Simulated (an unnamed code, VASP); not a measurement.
MoSe2: VASP beside the unnamed code

The input INCAR:

```
SYSTEM = MoSe2
ALGO = Normal
EDIFF = 1E-6
ENCUT = 520
GGA = PE
ISIF = 2
ISMEAR = 0
ISPIN = 2
LASPH = .TRUE.
LCHARG = .FALSE.
LDAU = .TRUE.
LDAUJ = 0 0
LDAUL = 2 -1
LDAUPRINT = 1
LDAUTYPE = 2
LDAUU = 5 0
LMAXMIX = 4
LORBIT = 11
LREAL = .FALSE.
LWAVE = .FALSE.
MAGMOM = 2 0 0
NBANDS = 24
NELM = 150
PREC = Accurate
SIGMA = 0.05
```

Contents of KPOINTS:

```
k-points
0
G
  7 7 7
  0 0 0
```

File POSCAR:

```
MoSe2
1.0
    1.6460005300      0.9503188500      6.4639983700
   -1.6460005300      0.9503188500      6.4639983700
    0.0000000000     -1.9006377000      6.4639983700
Mo Se
1 2
Direct
    0.6667000000      0.6667000000      0.6667000000
    0.2503666667      0.2503666667      0.2503666667
    0.4167000000      0.4167000000      0.4167000000
```

Input for the unnamed code:

```yaml
crystal:
  lattice:
    - [1.64600053, 0.95031885, 6.46399837]
    - [-1.64600053, 0.95031885, 6.46399837]
    - [0.0, -1.9006377, 6.46399837]
  atoms:
    - { symbol: Mo, position: [0.6667, 0.6667, 0.6667], spin: 2.0 }
    - { symbol: Se, position: [0.2503666667, 0.2503666667, 0.2503666667] }
    - { symbol: Se, position: [0.4167, 0.4167, 0.4167] }
basis:
  ecutwfc: 420
  ecutrho_ratio: 4
kpoints:
  mp_grid: { grid: [7, 7, 7] }
hamiltonian:
  xc: pbe
  hubbard: { sites: [{ site: 0, l: d, u_eff: 5.0 }] }
scf:
  occupations: { method: gaussian, width: 0.05 }
  lower_state_search: "off"
  max_iter: 150
output:
  forces: true
  stress: true
  eigenvalues: true
  populations: true
  hubbard: { sites: [{ site: 0, l: d }] }
magnetization:
  spin_polarized: true
```

Alike in both runs: task single point; functional PBE; k mesh 7 × 7 × 7; occupations gaussian, width 0.05 eV; collinear spin; Hubbard terms Mo d U = 5.0 eV.

|  | VASP | unnamed code |
| --- | --- | --- |
| version | VASP 6.6.1 | unnamed code |
| potentials or method | VASP PAW PBE potentials, release 64 (Mo_sv, Se) | scalar-relativistic, plane waves, PAW |
| plane-wave cutoff (eV) | 520 | 420 |
| valence electrons in the cell | 26 | 46 |

VASP gave:

| Property | Result |
| --- | --- |
| gap on the k mesh at the Fermi level (eV) | 1.04 |
| least direct gap on the mesh (eV) | 1.75 |
| pressure (GPa) | 10.5 |
| largest component of the traceless stress (GPa) | 3.75 |
| rms of the force components (eV/Å) | 0.676 |
| net moment per atom (μB) | 0.00 |

**Question.** Which values does the unnamed code return?

**Answer.** gap on the k mesh at the Fermi level (eV): 1.00; least direct gap on the mesh (eV): 1.59; pressure (GPa): 7.5; largest component of the traceless stress (GPa): 3.13; rms of the force components (eV/Å): 0.482; net moment per atom (μB): 0.00.

The programs project onto different local orbitals, so the same U acts differently. Atom by atom the forces differ by 0.194 eV/Å (rms over components). The two sets of potentials don't hold the same shells in valence. The unnamed code warned: «seeded_moment_not_kept».

Caveats: an odd mesh through Γ misses points on the zone boundary, where band edges often lie; forces of over 1 eV/Å show positions far from the minimum, so gaps and moduli don't describe the material at rest. The state reached can hang on the start; a lower one may exist.

Cost of the runs:

|  | VASP | unnamed code |
| --- | --- | --- |
| wall time | not given | 20 s |
| run on | 1 core | 2 threads |
| processor | Intel Xeon Platinum 8488C (Sapphire Rapids) | Arm Neoverse V2 |
| launch command | `mpirun -np 1 vasp_std > vasp.out` | `dft run input.yaml --threads 2 --pin off --max-ram 3072MiB --backend cpu --events-out ev --progress --plain --runs-dir out` |

Each time is that of a single run on a shared host, so it is rough. A time includes anything else that the run computed. The unnamed code was a development build.
